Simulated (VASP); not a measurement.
Crystal: LaS.

```
La S
1.0
     0.00000    2.94160    2.94160
     2.94160    0.00000    2.94160
     2.94160    2.94160    0.00000
La S
1 1
Cartesian
  0.0000 0.0000 0.0000
  2.9416 2.9416 2.9416
```

The cell is a database's computed one.

- Program: VASP 6.6.1
- Task: relaxation of cell and atoms
- Functional: PBEsol
- Potentials or basis: VASP PAW PBE potentials, release 64 (La, S)
- Cutoff: 300 eV
- k mesh: 12 × 12 × 12
- Occupations: gaussian, width 0.1 eV
- Spin: no spin polarisation

At the start: pressure -3.6 GPa; volume 25.45 Å³/atom.

Task: Where does the relaxation end?

Result: Over 3 steps the energy falls by 12.4 meV/atom and the volume is 24.39 Å³/atom (-4.2 %); space group Fm-3m (No. 225, to 0.05 Å).

Step by step:
```
step  energy change (eV)  largest force (eV/Å)  pressure (GPa)  volume (Å³)
   1              0.0000                0.0000           -3.57        50.91
   2             -0.0010                0.0000            4.07        46.84
   3             -0.0247                0.0000           -0.02        48.79
```

Final structure:
```cif
data_structure
_symmetry_space_group_name_H-M 'P 1'
_symmetry_Int_Tables_number 1
_cell_length_a 4.1015
_cell_length_b 4.1015
_cell_length_c 4.1015
_cell_angle_alpha 60.000
_cell_angle_beta 60.000
_cell_angle_gamma 60.000
_cell_volume 48.79
loop_
_atom_site_label
_atom_site_type_symbol
_atom_site_fract_x
_atom_site_fract_y
_atom_site_fract_z
_atom_site_occupancy
La1 La 0.00000 0.00000 0.00000 1
S1 S 0.50000 0.50000 0.50000 1
```

Caveat: the cutoff is under 1.25 times the usual one of these potentials, so pressure, stress and relaxed cells hold a basis-set (Pulay) error; the PAW data sets were made with another functional, which shifts forces and pressure a little.

The PBEsol cell relaxation behind this (2 atoms in its input) took 82 s (wall time) on one MPI rank of Intel Xeon 6975P-C (Granite Rapids). The command was `mpirun -np 1 vasp_std > vasp.out`. The host was shared with other jobs.
